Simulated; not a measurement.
## Computed properties of Be$_{2}$B

```
CELL_PARAMETERS angstrom
0.00000 2.28688 2.28688
2.28688 0.00000 2.28688
2.28688 2.28688 0.00000
ATOMIC_POSITIONS crystal
Be 0.75000 0.75000 0.75000
Be 0.25000 0.25000 0.25000
B 0.00000 0.00000 0.00000
```

Atom numbers follow the list: Be1, Be2, B3.

Conventional cell: a = 4.574 Å, b = 4.574 Å, c = 4.574 Å, α = 90.00°, β = 90.00°, γ = 90.00°. Around Be (atom 1) lie 4 B at 1.98 Å. B (atom 3) is surrounded by 8 Be at 1.98 Å.

Structure from Materials Project entry mp-1432 (possibly hypothetical), not relaxed further.

All numbers are computed: DFT, r2SCAN, all-electron LAPW, scalar-relativistic; DFT, r2SCAN, PAW with the program's default frozen-core files, scalar-relativistic.

For LAPW: a Γ-centred 15×15×15 k mesh, Fermi–Dirac smearing of 0.03 eV, basis error target 1 meV/atom, no spin polarisation. PAW takes a cutoff of 500 eV at this cell (files made with PBE, cores remade for this functional). The runs share mesh, smearing and spin set-up. Values come from LAPW unless marked.

| Quantity | Value |
| --- | --- |
| Pressure at this cell | -0.33 GPa |
| Band gap | none: with an odd electron count and no spin polarisation the bands can't all be full, a metal in this set-up (spin order or a larger cell could open a gap) |
| Density of states at the Fermi level (0.2 eV bin) | 0.72 states/eV per cell |
| Löwdin charges (with 0.55 e of the cell spilling out of the atomic basis, so their sizes and signs hang on that basis) | Be1 1.44, B3 -2.33 e |
| Bader charges (from the PAW run) | Be1 +1.60, B3 -3.20 e |
| Volume per atom | 7.97 Å³ |

Cost: of two timed runs behind this (inputs of 3 atoms), the shorter needed 12 s of wall time and the longer 27 s, on one thread of Arm Neoverse V1. Launch command: `dft run input.yaml --threads 1 --pin off --max-ram 4096MiB --backend cpu --events-out ev --progress --plain --runs-dir out`. The hosts were shared with other jobs. The program was a development build.
